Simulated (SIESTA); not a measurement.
Sn2Pt under changes of volume

One of the cells (22.102 Å³/atom); the others are scaled copies at fixed shape and fractional positions:

```
Pt Sn
1.0
     0.00000    3.21250    3.21250
     3.21250    0.00000    3.21250
     3.21250    3.21250    0.00000
Pt Sn
1 2
Direct
  0.00000 0.00000 0.00000
  0.75000 0.75000 0.75000
  0.25000 0.25000 0.25000
```

```yaml
Program: SIESTA 5.4.2
Functional: LDA
Potentials_or_basis: PseudoDojo 0.4 standard (LDA files)
Basis: DZP (energy shift 0.003 Ry; two zetas on semicore shells)
Grid_cutoff: 800 Ry
Energy_shift: 0.003 Ry
k_mesh: 7 × 7 × 7
Occupations: fermi-dirac, width 0.05 eV
Spin: no spin polarisation
```

```tsv
volume (Å³/atom)	energy over the lowest point (meV/atom)	pressure (GPa)
20.776	39.43	9.1
21.218	18.46	6.1
21.660	?	?
22.102	0.00	0.9
22.544	0.62	-1.2
22.986	6.87	-3.1
23.428	18.04	-4.7
```

**Question.** What does the run at 21.660 Å³/atom give?

**Answer.** Energy over the lowest point 5.65 meV/atom; pressure 3.3 GPa.

Worked out: A Birch-Murnaghan fit of order 3 (a polynomial in V^(-2/3)) to the other rows has its minimum at 22.27 Å³/atom with B0 = V·E''(V) = 110 GPa and B' = 5.3. It gives 5.64 meV/atom at 21.660 Å³/atom, against the run's 5.65, and -dE/dV = 3.3 GPa, against 3.3.

Energies are extrapolated to zero smearing.

Caveats: short orbitals over semicore shells can move pressures by several GPa; the basis of atomic orbitals isn't converged, which shifts pressures, moduli and gaps.

Cost: 7 timed runs behind this (LDA single point; inputs of 3 atoms) needed 81 s to 1.7 min of wall time each (median 86 s), on one thread of Arm Neoverse V2. Launch command of the longest: `siesta Sn2Pt.fdf > Sn2Pt.out 2>&1`. The hosts were shared with other jobs, which can slow a run.
